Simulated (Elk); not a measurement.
A run of Elk 11.2.3 (patched build):

File elk.in:

```
tasks
  0

xctype
  20

rgkmax
  10.0

gmaxvr
  20.0

lmaxapw
  10

lmaxo
  8

nrmtscf
  1.5

nxlo
  2

lorbcnd
  .true.

nempty
  8

epspot
  1e-06

epsengy
  1e-05

maxscl
  120

stype
  3

swidth
  0.001837466

tforce
  .true.

sppath
  './'

avec
  0.00000000000 6.11326401316 6.11326401316
  6.11326401316 0.00000000000 6.11326401316
  6.11326401316 6.11326401316 0.00000000000

atoms
  2
  'Bi.in'
  1
  -0.0170560000 -0.0088040000 0.0238150000   0.000 0.000 0.000
  'Te.in'
  1
  0.4961140000 0.4922550000 0.5021870000   0.000 0.000 0.000

ngridk
  7 7 7
```

Bi.in

```
 'Bi'                                       : spsymb
 'bismuth'                                  : spname
  -83.0000                                  : spzn
   380947.9285                              : spmass
  0.219529E-06    2.8000    49.7254    700    : rminsp, rmt, rmaxsp, nrmt
  24                                        : nstsp
   1   0   1   2.00000  T                   : nsp, lsp, ksp, occsp, spcore
   2   0   1   2.00000  T
   2   1   1   2.00000  T
   2   1   2   4.00000  T
   3   0   1   2.00000  T
   3   1   1   2.00000  T
   3   1   2   4.00000  T
   3   2   2   4.00000  T
   3   2   3   6.00000  T
   4   0   1   2.00000  T
   4   1   1   2.00000  T
   4   1   2   4.00000  T
   4   2   2   4.00000  T
   4   2   3   6.00000  T
   4   3   3   6.00000  T
   4   3   4   8.00000  T
   5   0   1   2.00000  T
   5   1   1   2.00000  T
   5   1   2   4.00000  T
   5   2   2   4.00000  F
   5   2   3   6.00000  F
   6   0   1   2.00000  F
   6   1   1   1.00000  F
   6   1   2   2.00000  F
   1                                        : apword
    0.1500   0  F                           : apwe0, apwdm, apwve
   0                                        : nlx
   5                                        : nlorb
   0   2                                    : lorbl, lorbord
    0.1500   0  F                           : lorbe0, lorbdm, lorbve
    0.1500   1  F
   1   2                                    : lorbl, lorbord
    0.1500   0  F                           : lorbe0, lorbdm, lorbve
    0.1500   1  F
   2   2                                    : lorbl, lorbord
    0.1500   0  F                           : lorbe0, lorbdm, lorbve
    0.1500   1  F
   2   2                                    : lorbl, lorbord
    0.1500   0  F                           : lorbe0, lorbdm, lorbve
   -0.9498   0  T
   0   2                                    : lorbl, lorbord
    0.1500   0  F                           : lorbe0, lorbdm, lorbve
   -0.5393   0  T
```

The input Te.in:

```
 'Te'                                       : spsymb
 'tellurium'                                : spname
  -52.0000                                  : spzn
   232600.5708                              : spmass
  0.277350E-06    2.6000    40.9670    600    : rminsp, rmt, rmaxsp, nrmt
  17                                        : nstsp
   1   0   1   2.00000  T                   : nsp, lsp, ksp, occsp, spcore
   2   0   1   2.00000  T
   2   1   1   2.00000  T
   2   1   2   4.00000  T
   3   0   1   2.00000  T
   3   1   1   2.00000  T
   3   1   2   4.00000  T
   3   2   2   4.00000  T
   3   2   3   6.00000  T
   4   0   1   2.00000  T
   4   1   1   2.00000  T
   4   1   2   4.00000  T
   4   2   2   4.00000  F
   4   2   3   6.00000  F
   5   0   1   2.00000  F
   5   1   1   2.00000  F
   5   1   2   2.00000  F
   1                                        : apword
    0.1500   0  F                           : apwe0, apwdm, apwve
   0                                        : nlx
   5                                        : nlorb
   0   2                                    : lorbl, lorbord
    0.1500   0  F                           : lorbe0, lorbdm, lorbve
    0.1500   1  F
   1   2                                    : lorbl, lorbord
    0.1500   0  F                           : lorbe0, lorbdm, lorbve
    0.1500   1  F
   2   2                                    : lorbl, lorbord
    0.1500   0  F                           : lorbe0, lorbdm, lorbve
    0.1500   1  F
   2   2                                    : lorbl, lorbord
    0.1500   0  F                           : lorbe0, lorbdm, lorbve
   -1.5022   0  T
   0   2                                    : lorbl, lorbord
    0.1500   0  F                           : lorbe0, lorbdm, lorbve
   -0.5594   0  T
```

Potentials or basis: APW+lo converged.

Launch:

```sh
$ OMP_NUM_THREADS=4 elk
```

Hardware: 4 threads of Arm Neoverse V1, on a shared host.

Q: Estimate the wall time of this run.

A: It took 7.8 min on 4 threads of Arm Neoverse V1 (shared host), peak memory 0.42 GiB. Counts: scf iterations 17, k points 343, basis 611.
